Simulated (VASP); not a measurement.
# KNbO3 (P4mm) in VASP: a series of runs

The runs below take KNbO3 through single point, with PBE.

All numbers are computed with VASP 6.6.1; they aren't measurements. Logs are shortened: lines on timing, memory, paths and dates and some standing lists are left out, and cuts for length are marked.

### 1 The crystal as given

The structure is tetragonal, space group P4mm (No. 99). Conventional cell: a = 3.996 Å, b = 3.996 Å, c = 4.063 Å, α = 90.00°, β = 90.00°, γ = 90.00°. Around Nb (site symmetry 4mm) lie 5 O at 1.85 to 2.00 Å. K (site symmetry 4mm) is surrounded by 12 O at 2.79 to 2.91 Å. O (site symmetry 2mm) has 2 Nb at 2.00 Å as nearest neighbours. O (site symmetry 4mm) is surrounded by 1 Nb at 1.85 Å.

Measurements of this composition are mostly on another form, of space group No. 38.

### 2 Single point, PBE

INCAR reads:

```
ALGO = Normal
EDIFF = 1E-6
ENCUT = 520
GGA = PE
ISIF = 2
ISMEAR = 0
LASPH = True
LCHARG = False
LREAL = False
LWAVE = False
NELM = 80
PREC = Accurate
SIGMA = 0.02
```

KPOINTS reads:

```
k-points
0
Gamma
  7 7 7
```

POSCAR reads:

```
KNbO3
1.0
    3.9960000000      0.0000000000      0.0000000000
    0.0000000000      3.9960000000      0.0000000000
    0.0000000000      0.0000000000      4.0630000000
Nb K O
1 1 3
Cartesian
    1.9980000000      1.9980000000      2.0315000000
    0.0000000000      0.0000000000      0.0731340000
    0.0000000000      1.9980000000      2.1940200000
    1.9980000000      0.0000000000      2.1940200000
    1.9980000000      1.9980000000      0.1787720000
```

Potentials or basis: VASP PAW PBE potentials, release 54 (Nb_sv, K_sv, O).

Started as:

```console
$ cat potpaw_PBE.54/Nb_sv/POTCAR potpaw_PBE.54/K_sv/POTCAR potpaw_PBE.54/O/POTCAR > POTCAR
$ mpirun -np 1 vasp_std > vasp.out
```

OUTCAR:

```text
EDIFF = 1E-6
   ENCUT = 520
   GGA = PE
   ISIF = 2
   ISMEAR = 0
   LASPH = True
   LREAL = False
   NELM = 80
   PREC = Accurate

 ion  position               nearest neighbor table
   1  0.500  0.500  0.500-   5 1.85   4 2.00   3 2.00   4 2.00   3 2.00   5 2.21
   2  0.000  0.000  0.018-   3 2.79   4 2.79   3 2.79   4 2.79   5 2.83   5 2.83   5 2.83   5 2.83

   3  0.000  0.500  0.540-   1 2.00   1 2.00   2 2.79   2 2.79
   4  0.500  0.000  0.540-   1 2.00   1 2.00   2 2.79   2 2.79
   5  0.500  0.500  0.044-   1 1.85   1 2.21   2 2.83   2 2.83   2 2.83   2 2.83

  LATTYP: Found a simple tetragonal cell.
 ALAT       =     3.9960000000
 C/A-ratio  =     1.0167667668

  Lattice vectors:

 A1 = (   3.9960000000,   0.0000000000,   0.0000000000)
 A2 = (   0.0000000000,   3.9960000000,   0.0000000000)
 A3 = (   0.0000000000,   0.0000000000,   4.0630000000)

Analysis of symmetry for initial positions (statically):
=====================================================================
 Subroutine PRICEL returns:
 Original cell was already a primitive cell.

 Routine SETGRP: Setting up the symmetry group for a
 simple tetragonal supercell.

 Subroutine GETGRP returns: Found  8 space group operations
 (whereof  8 operations were pure point group operations)
 out of a pool of 16 trial point group operations.

The static configuration has the point symmetry C_4v.

Analysis of symmetry for dynamics (positions and initial velocities):
=====================================================================
 Subroutine PRICEL returns:
 Original cell was already a primitive cell.

 Routine SETGRP: Setting up the symmetry group for a
 simple tetragonal supercell.

 Subroutine GETGRP returns: Found  8 space group operations
 (whereof  8 operations were pure point group operations)
 out of a pool of 16 trial point group operations.

The dynamic configuration has the point symmetry C_4v.

 Subroutine INISYM returns: Found  8 space group operations
 (whereof  8 operations are pure point group operations),
 and found     1 'primitive' translations

----------------------------------------------------------------------------------------

                                     Primitive cell

  volume of cell :      64.8780

  direct lattice vectors                    reciprocal lattice vectors
     3.996000000  0.000000000  0.000000000     0.250250250  0.000000000  0.000000000
     0.000000000  3.996000000  0.000000000     0.000000000  0.250250250  0.000000000
     0.000000000  0.000000000  4.063000000     0.000000000  0.000000000  0.246123554

  length of vectors
     3.996000000  3.996000000  4.063000000     0.250250250  0.250250250  0.246123554

  position of ions in fractional coordinates (direct lattice)
     0.500000000  0.500000000  0.500000000
     0.000000000  0.000000000  0.018000000
     0.000000000  0.500000000  0.540000000
     0.500000000  0.000000000  0.540000000
     0.500000000  0.500000000  0.044000000

  ion indices of the primitive-cell ions
   primitive index   ion index
                 1           1
                 2           2
                 3           3
                 4           4
                 5           5

----------------------------------------------------------------------------------------

 KPOINTS: k-points

Automatic generation of k-mesh.
 Grid dimensions read from file:
 generate k-points for:    7    7    7

 Generating k-lattice:

  Cartesian coordinates                     Fractional coordinates (reciprocal lattice)
     0.035750036  0.000000000  0.000000000     0.142857143  0.000000000  0.000000000
     0.000000000  0.035750036  0.000000000     0.000000000  0.142857143  0.000000000
     0.000000000  0.000000000  0.035160508     0.000000000  0.000000000  0.142857143

  Length of vectors
     0.035750036  0.035750036  0.035160508

  Shift w.r.t. Gamma in fractional coordinates (k-lattice)
     0.000000000  0.000000000  0.000000000

 Subroutine IBZKPT returns following result:
 ===========================================

 Found     40 irreducible k-points:

 Following reciprocal coordinates:
            Coordinates               Weight
  0.000000  0.000000  0.000000      1.000000
  0.142857  0.000000  0.000000      4.000000
  0.285714  0.000000  0.000000      4.000000
  0.428571  0.000000  0.000000      4.000000
  0.142857  0.142857  0.000000      4.000000
  0.285714  0.142857  0.000000      8.000000
[... 16 lines left out ...]
  0.285714  0.000000  0.285714      8.000000
  0.428571  0.000000  0.285714      8.000000
 [... further k-points ...]
   k-points           NKPTS =     40   k-points in BZ     NKDIM =     40   number of bands    NBANDS=     24
   number of dos      NEDOS =    301   number of ions     NIONS =      5
   total plane-waves  NPLWV =  27000
   dimension x,y,z NGX =    30 NGY =   30 NGZ =   30
   dimension x,y,z NGXF=    60 NGYF=   60 NGZF=   60
   ions per type =               1   1   3
   NGX,Y,Z   is equivalent  to a cutoff of  12.48, 12.48, 12.28 a.u.
   NGXF,Y,Z  is equivalent  to a cutoff of  24.96, 24.96, 24.55 a.u.
 SYSTEM =  unknown system
   PREC   = accura    normal or accurate (medium, high low for compatibility)
   ISTART =      0    job   : 0-new  1-cont  2-samecut
   ICHARG =      2    charge: 1-file 2-atom 10-const
   ISPIN  =      1    spin polarized calculation?
   LNONCOLLINEAR =      F non collinear calculations
   LSORBIT =      F    spin-orbit coupling
   LASPH  =      T    aspherical Exc in radial PAW
   ENCUT  =  520.0 eV  38.22 Ry    6.18 a.u.   7.43  7.43  7.55*2*pi/ulx,y,z
   NELM   =     80;   NELMIN=  2; NELMDL= -5     # of ELM steps
   EDIFF  = 0.1E-05   stopping-criterion for ELM
   LREAL  =      F    real-space projection
   EDIFFG = 0.1E-04   stopping-criterion for IOM
   NSW    =      0    number of steps for IOM
   IBRION =     -1    ionic relax: 0-MD 1-quasi-New 2-CG
[... 8 lines left out ...]
   EMIN   =  10.00;   EMAX   =-10.00  energy-range for DOS
   EFERMI =   0.00;   METHOD = LEGACY
   ISMEAR =     0;   SIGMA  =   0.02  broadening in eV -4-tet -1-fermi 0-gaus
   EFERMI_NEDOS =   21; number of points for ismear=-14 and -15
   IALGO  =     38    algorithm
   IMIX   =      4    mixing-type and parameters
     AMIX     =   0.40;   BMIX     =  1.00
     AMIX_MAG =   1.60;   BMIX_MAG =  1.00
  volume/ion in A,a.u.               =      12.98        87.56
  Fermi-wavevector in a.u.,A,eV,Ry     =   1.393356  2.633062 26.414925  1.941442
  Thomas-Fermi vector in A             =   2.517010
   LORBIT       =      0    0 simple, 1 ext, 2 COOP (PROOUT), +10 PAW based schemes
   GGA     = PE    functional components
   LHFCALC =     F    Hartree Fock is set to
   AEXX    =    0.0000 exact exchange contribution
   IVDW    =     0    specifies the selected vdW correction
   LEPSILON=     F    determine dielectric tensor
   LRPA    =     F    only Hartree local field effects (RPA)
 non-spin polarized calculation
 Gauss-broadening in eV      SIGMA  =   0.02
  energy-cutoff  :      520.00
  volume of cell :       64.88
 maximum number of plane-waves:      1771
 NGX is ok and might be reduce to    30
   NGX = 15   NGY = 15   NGZ = 15

 number of electron      39.9999989 magnetization

 Free energy of the ion-electron system (eV)
  ---------------------------------------------------
  ext. energy  EPLUGINS =         0.00000000
  ---------------------------------------------------
  free energy    TOTEN  =       -38.86173688 eV

  energy without entropy =      -38.86173688  energy(sigma->0) =      -38.86173688

 E-fermi :   3.3034     XC(G=0): -10.7164

 val. band max:        3.2040941241   @ k =   0.4286   0.4286   0.4286
 cond. band min:       4.8646870921   @ k =   0.0000   0.0000   0.0000
 fundamental gap:      1.6605929680
 Fermi energy:         3.3033893808

 k-point     1 :       0.0000    0.0000    0.0000
  band No.  band energies     occupation
      1     -51.6241      2.00000
      2     -27.8041      2.00000
      3     -27.6725      2.00000
      4     -27.6725      2.00000
      5     -24.1608      2.00000
      6     -13.9290      2.00000
[... 16 lines left out ...]
     23       5.5240      0.00000
     24       8.7414      0.00000

 k-point     2 :       0.1429    0.0000    0.0000
  band No.  band energies     occupation
      1     -51.6237      2.00000
      2     -27.8033      2.00000
      3     -27.6990      2.00000
      4     -27.6716      2.00000
      5     -24.1557      2.00000
      6     -13.8914      2.00000
[... 16 lines left out ...]
     23       5.7449      0.00000
     24       8.8426      0.00000

 k-point     3 :       0.2857    0.0000    0.0000
  band No.  band energies     occupation
      1     -51.6227      2.00000
      2     -27.8013      2.00000
      3     -27.7578      2.00000
      4     -27.6696      2.00000
      5     -24.1444      2.00000
      6     -13.8794      2.00000
[... 16 lines left out ...]
     23       6.6090      0.00000
     24       8.8383      0.00000

 k-point     4 :       0.4286    0.0000    0.0000
  band No.  band energies     occupation
      1     -51.6218      2.00000
      2     -27.8046      2.00000
      3     -27.7992      2.00000
      4     -27.6680      2.00000
      5     -24.1354      2.00000
      6     -13.8975      2.00000
[... 16 lines left out ...]
     23       7.4145      0.00000
     24       8.8150      0.00000

 k-point     5 :       0.1429    0.1429    0.0000
  band No.  band energies     occupation
      1     -51.6232      2.00000
      2     -27.8024      2.00000
      3     -27.6986      2.00000
      4     -27.6975      2.00000
      5     -24.1512      2.00000
      6     -13.8387      2.00000
[... 451 lines left out ...]
 k-point    22 :       0.1429    0.0000    0.2857
  band No.  band energies     occupation
      1     -51.6225      2.00000
      2     -27.8738      2.00000
      3     -27.6963      2.00000
      4     -27.6692      2.00000
      5     -24.1428      2.00000
      6     -13.7683      2.00000
[... 16 lines left out ...]
     23       6.8152      0.00000
     24       9.2742      0.00000

 k-point    23 :       0.2857    0.0000    0.2857
  band No.  band energies     occupation
      1     -51.6215      2.00000
      2     -27.8710      2.00000
      3     -27.7544      2.00000
      4     -27.6673      2.00000
      5     -24.1356      2.00000
      6     -13.6813      2.00000
[... 16 lines left out ...]
     23       7.3000      0.00000
     24       9.7001      0.00000

 k-point    24 :       0.4286    0.0000    0.2857
  band No.  band energies     occupation
      1     -51.6207      2.00000
      2     -27.8686      2.00000
      3     -27.8002      2.00000
      4     -27.6657      2.00000
      5     -24.1299      2.00000
      6     -13.6577      2.00000
[... 16 lines left out ...]
     23       7.8817      0.00000
     24       9.8246      0.00000

 [... further k-points ...]
[... 5 lines left out ...]
  --------------------------------------------------------------------------------------
  -------------------------------------------------------------------------------------
  Total        0.9291089      0.9291089      2.0455686      0.0000000      0.0000000      0.0000000
  in kB       22.9445426     22.9445426     50.5157560      0.0000000      0.0000000      0.0000000
  external PRESSURE =      32.1349471 kB  Pullay stress =       0.0000000 kB

 VOLUME and BASIS-vectors are now :
 -----------------------------------------------------------------------------
  energy-cutoff  :      520.00
  volume of cell :       64.88
      direct lattice vectors                 reciprocal lattice vectors
     3.996000000  0.000000000  0.000000000     0.250250250  0.000000000  0.000000000
     0.000000000  3.996000000  0.000000000     0.000000000  0.250250250  0.000000000
     0.000000000  0.000000000  4.063000000     0.000000000  0.000000000  0.246123554

 POSITION                                       TOTAL-FORCE (eV/Angst)
 -----------------------------------------------------------------------------------
      1.99800      1.99800      2.03150         0.000000      0.000000      0.189219
      0.00000      0.00000      0.07313         0.000000     -0.000000     -0.018503
      0.00000      1.99800      2.19402        -0.000000     -0.000000     -0.020304
      1.99800      0.00000      2.19402        -0.000000     -0.000000     -0.020304
      1.99800      1.99800      0.17877         0.000000     -0.000000     -0.130108
 -----------------------------------------------------------------------------------
    total drift:                                0.000000      0.000000     -0.000649

  FREE ENERGIE OF THE ION-ELECTRON SYSTEM (eV)
  ---------------------------------------------------
  free  energy   TOTEN  =       -38.8617368801 eV

  energy  without entropy=      -38.8617368801  energy(sigma->0) =      -38.86173688
```

It took 2.2 min on 1 thread of AMD EPYC, shared host; peak memory 0.17 GiB.

Results:

- Free energy: -38.8617 eV
- Pressure: 3.2 GPa
- Largest force: 0.189 eV/Å
- Band gap on the k mesh: 1.66 eV, indirect (least direct gap 2.43 eV)

Forces on the atoms (eV/Å):
```
Nb   0.000  0.000  0.189
K    0.000  0.000 -0.019
O    0.000  0.000 -0.020
O    0.000  0.000 -0.020
O    0.000  0.000 -0.130
```

Stress tensor (GPa, compression positive):
```
2.29 0.00 0.00
0.00 2.29 0.00
0.00 0.00 5.05
```

Levels at points of the mesh, in eV from the valence-band top:
| k point | band 18 | band 19 | band 20 | band 21 | band 22 | band 23 |
| --- | --- | --- | --- | --- | --- | --- |
| (0.00, 0.00, 0.00) | -0.98 | -0.76 | -0.76 | 1.66 | 2.32 | 2.32 |

Caveat: an odd mesh through Γ misses points on the zone boundary, where band edges often lie.

### 3 Single point, PBE

run.py reads:

```python
from ase.calculators.vasp import Vasp
from ase.dft.bandgap import bandgap
from ase.io import read

atoms = read('KNbO3.xyz')
calc = Vasp(
    directory='calc',
    xc='pbe',
    pp='PBE',
    setups='recommended',
    pp_version='54',
    prec='Accurate',
    encut=520,
    ediff=1e-06,
    ismear=0,
    sigma=0.02,
    lreal=False,
    lasph=True,
    nelm=100,
    algo='Normal',
    isif=2,
    lwave=False,
    lcharg=False,
    kpts=[7, 7, 7],
    gamma=True,
    nbands=28,
)
atoms.calc = calc

print('energy (eV):', atoms.get_potential_energy())
print('free energy (eV):', atoms.get_potential_energy(force_consistent=True))
print('forces (eV/A):')
print(atoms.get_forces())
print('stress (eV/A^3, Voigt):', atoms.get_stress())
print('Fermi level (eV):', calc.get_fermi_level())
gap, top, bottom = bandgap(calc)
print('band gap (eV):', gap, 'from (spin, k, band)', top, 'to', bottom)
```

KNbO3.xyz reads:

```xyz
5
Lattice="3.9960000000 0.0000000000 0.0000000000 0.0000000000 3.9960000000 0.0000000000 0.0000000000 0.0000000000 4.0630000000" Properties=species:S:1:pos:R:3 pbc="T T T"
Nb     1.9980000000      1.9980000000      2.0315000000
K      0.0000000000      0.0000000000      0.0731340000
O      0.0000000000      1.9980000000      2.1940200000
O      1.9980000000      0.0000000000      2.1940200000
O      1.9980000000      1.9980000000      0.1787720000
```

Potentials or basis: VASP PAW PBE potentials, release 54 (Nb_sv, K_sv, O).

Started as:

```console
$ python run.py
```

Run time: 2.9 min. Hardware: 1 thread of AMD EPYC, shared host; peak memory 0.18 GiB.

It converged, with:

```yaml
Free_energy: -38.8617 eV
Pressure: 3.2 GPa
Largest_force: 0.189 eV/Å
Band_gap_on_the_k_mesh: 1.66 eV, indirect (least direct gap 2.43 eV)
```

Forces in eV/Å, atoms in the order of the input:
```
Nb   0.000  0.000  0.189
K    0.000  0.000 -0.019
O    0.000  0.000 -0.020
O    0.000  0.000 -0.020
O    0.000  0.000 -0.130
```

Stress tensor (GPa, compression positive):
```
2.29 0.00 0.00
0.00 2.29 0.00
0.00 0.00 5.04
```

Levels at points of the mesh, in eV from the valence-band top:
```csv
k point,band 17,band 18,band 19,band 20,band 21,band 22,band 23,band 24
"(0.00, 0.00, 0.00)",-1.09,-0.98,-0.76,-0.76,1.66,2.32,2.32,5.54
```

Caveat: an odd mesh through Γ misses points on the zone boundary, where band edges often lie.

### 4 Single point, PBE

INCAR reads:

```
SYSTEM = KNbO3
ALGO = Normal
EDIFF = 1E-6
ENCUT = 520
GGA = PE
ISIF = 2
ISMEAR = 0
LASPH = .TRUE.
LCHARG = .FALSE.
LREAL = .FALSE.
LWAVE = .FALSE.
NELM = 60
PREC = Accurate
SIGMA = 0.1
```

KPOINTS reads:

```
k-points
0
G
  7 7 7
  0 0 0
```

POSCAR is that of step 2.

Potentials or basis: VASP PAW PBE potentials, release 64 (Nb_pv, K_sv, O).

Started as:

```console
$ cat potpaw_PBE.64/Nb_pv/POTCAR potpaw_PBE.64/K_sv/POTCAR potpaw_PBE.64/O/POTCAR > POTCAR
$ mpirun -np 1 vasp_std > vasp.out
```

OUTCAR:

```text
SYSTEM = KNbO3
   EDIFF = 1E-6
   ENCUT = 520
   GGA = PE
   ISIF = 2
   ISMEAR = 0
   LASPH = .TRUE.
   LREAL = .FALSE.
   NELM = 60
   PREC = Accurate

 ion  position               nearest neighbor table
   1  0.500  0.500  0.500-   5 1.85   4 2.00   3 2.00   4 2.00   3 2.00   5 2.21   2 3.44   2 3.44
                             2 3.44   2 3.44   2 3.52   2 3.52   2 3.52   2 3.52
   2  0.000  0.000  0.018-   3 2.79   4 2.79   3 2.79   4 2.79   5 2.83   5 2.83   5 2.83   5 2.83
                             1 3.44   1 3.44   1 3.44   1 3.44   1 3.52   1 3.52   1 3.52   1 3.52
[... 834 lines left out ...]
  -------------------------------------------------------------------------------------
  Total        2.7280480      2.7280480      3.9706702      0.0000000     -0.0000000      0.0000000
  in kB       67.3697296     67.3697296     98.0565516      0.0000000     -0.0000000      0.0000000
  external PRESSURE =      77.5986703 kB  Pullay stress =       0.0000000 kB

 VOLUME and BASIS-vectors are now :
 -----------------------------------------------------------------------------
  energy-cutoff  :      520.00
  volume of cell :       64.88
      direct lattice vectors                 reciprocal lattice vectors
     3.996000000  0.000000000  0.000000000     0.250250250  0.000000000  0.000000000
     0.000000000  3.996000000  0.000000000     0.000000000  0.250250250  0.000000000
     0.000000000  0.000000000  4.063000000     0.000000000  0.000000000  0.246123554

 POSITION                                       TOTAL-FORCE (eV/Angst)
 -----------------------------------------------------------------------------------
      1.99800      1.99800      2.03150         0.000000      0.000000      0.485699
      0.00000      0.00000      0.07313        -0.000000     -0.000000     -0.024494
      0.00000      1.99800      2.19402         0.000000     -0.000000      0.068907
      1.99800      0.00000      2.19402        -0.000000     -0.000000      0.068907
      1.99800      1.99800      0.17877         0.000000     -0.000000     -0.599020
 -----------------------------------------------------------------------------------
    total drift:                                0.000000      0.000000     -0.000741

  FREE ENERGIE OF THE ION-ELECTRON SYSTEM (eV)
  ---------------------------------------------------
  free  energy   TOTEN  =       -38.1323803908 eV

  energy  without entropy=      -38.1323803908  energy(sigma->0) =      -38.13238039
```

stdout:

```text
POSCAR found type information on POSCAR NbK O
 POSCAR found :  3 types and       5 ions
 scaLAPACK will be used
 LDA part: xc-table for (Slater+PW92), standard interpolation
 POSCAR, INCAR and KPOINTS ok, starting setup
 FFT: planning ... GRIDC
 FFT: planning ... GRID_SOFT
 FFT: planning ... GRID
 WAVECAR not read
 entering main loop
```

Run time: 45 s. Hardware: 1 thread of AMD EPYC 7R13 (Zen 3), shared host; peak memory 0.18 GiB.

What came out:

| Item | Value |
| --- | --- |
| Free energy | -38.1324 eV |
| Pressure | 7.8 GPa |
| Largest force | 0.599 eV/Å |
| Band gap on the k mesh | 1.61 eV, indirect (least direct gap 2.30 eV) |

Forces in eV/Å, atoms in the order of the input:
```
Nb   0.000  0.000  0.486
K    0.000  0.000 -0.024
O    0.000  0.000  0.069
O    0.000  0.000  0.069
O    0.000  0.000 -0.599
```

Stress tensor (GPa, compression positive):
```
6.74 0.00 0.00
0.00 6.74 0.00
0.00 0.00 9.81
```

Levels at points of the mesh, in eV from the valence-band top:
```csv
k point,band 16,band 17,band 18,band 19,band 20,band 21,band 22,band 23
"(0.00, 0.00, 0.00)",-1.06,-0.90,-0.69,-0.69,1.61,2.31,2.31,5.51
```

Caveat: an odd mesh through Γ misses points on the zone boundary, where band edges often lie.

[end of part 1 of 2]
